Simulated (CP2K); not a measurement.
**CoO in CP2K: convergence with cutoff ry**

CoO:

```
Co O
1.0
     3.01440    0.00000    0.00000
     1.50720    2.61054    0.00000
     1.50720    0.87018    2.46124
Co O
1 1
Cartesian
  0.0000 0.0000 0.0000
  3.0144 1.7404 1.2306
```

| Property | Result |
| --- | --- |
| Program | CP2K 2026.2 |
| Task | single point |
| Functional | LDA |
| Potentials or basis | GTH_POTENTIALS Co GTH-PADE-q17, O GTH-PADE-q6; DZVP-MOLOPT-SR-GTH basis |
| Density cutoff | 1633 eV |
| k mesh | 8 × 8 × 8 |
| Occupations | fermi-dirac, width 0.05 eV |
| Spin | collinear spin, ferromagnetic start |
| Starting moments | [2.0, 0.0] μB |

These are the settings of the first run; the series varies cutoff ry, with any setting tied to it.

Hardware: 1 thread of Arm Neoverse V1, on a shared host.

Problem. The values tried are 120 Ry, 180 Ry, 250 Ry, 330 Ry, 420 Ry, 510 Ry, 600 Ry, 750 Ry, 960 Ry, loosest first. From which on does the pressure stay within 0.1 GPa of the tightest run that finished?

Solution. From 250 Ry on.

| cutoff ry | energy less the tightest run, at zero smearing (meV/atom) | pressure (GPa) | absolute moment (μB) | SCF cycles | CPU time (s) | peak memory (GiB) |
| --- | --- | --- | --- | --- | --- | --- |
| 120 Ry | -342.60 | 12.50 | 2.94 | 40 | 170 | 0.24 |
| 180 Ry | -0.74 | -17.80 | 3.01 | 24 | 120 | 0.24 |
| 250 Ry | -1.56 | -18.18 | 3.01 | 24 | 120 | 0.26 |
| 330 Ry | -0.61 | -18.20 | 3.01 | 24 | 120 | 0.28 |
| 420 Ry | -0.32 | -18.21 | 3.01 | 24 | 130 | 0.29 |
| 510 Ry | 0.01 | -18.22 | 3.01 | 24 | 120 | 0.32 |
| 600 Ry | 0.01 | -18.22 | 3.01 | 24 | 130 | 0.32 |
| 750 Ry | -0.03 | -18.21 | 3.01 | 23 | 120 | 0.39 |
| 960 Ry | 0.00 | -18.22 | 3.01 | 23 | 130 | 0.45 |

Against the tightest run, the energy stays within 1 meV/atom from 330 Ry on; the absolute moment stays within 0.02 μB from 180 Ry on. The tightest run that finished is the yardstick and may itself not be fully converged.

Caveat, for the tightest run too: the basis of atomic orbitals isn't converged, which shifts pressures, moduli and gaps; a cell with one magnetic atom can't hold antiferromagnetic order, which such compounds often take.
